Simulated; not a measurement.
**AlCu: the effect of functional**

AlCu:

```
CELL_PARAMETERS angstrom
2.95700 0.00000 0.00000
0.00000 2.95700 0.00000
0.00000 0.00000 2.95700
ATOMIC_POSITIONS crystal
Cu 0.50000 0.50000 0.50000
Al 0.00000 0.00000 0.00000
```

The cell comes from a database or a generator and needn't be the stable form of this composition.

The cell isn't the ideal one: volume scaled by 0.96.

Alike in all runs:

| Item | Value |
| --- | --- |
| Program | unnamed code |
| Task | single point |
| Potentials or basis | all-electron LAPW, scalar-relativistic |
| Cutoff | 241 eV (chosen from the basis error) |
| Basis error allowed | 0.001 eV/atom |
| k mesh | 9 × 9 × 9 |
| Occupations | fermi-dirac, width 0.05 eV |
| Spin | no spin polarisation |

```csv
functional,pressure (GPa)
LDA,?
PBEsol,0.0
r2SCAN,0.1
```

Task: What does the run with functional LDA give?

Result: Pressure -4.2 GPa.

Wall times with 2 atoms in the input: PBEsol single point, 7 s; r2SCAN single point, 8 s; LDA single point, 12 s. They ran on one thread of Intel Xeon at 2.7 GHz. This isn't a like-for-like benchmark. The hosts were shared, and the program was a development build.
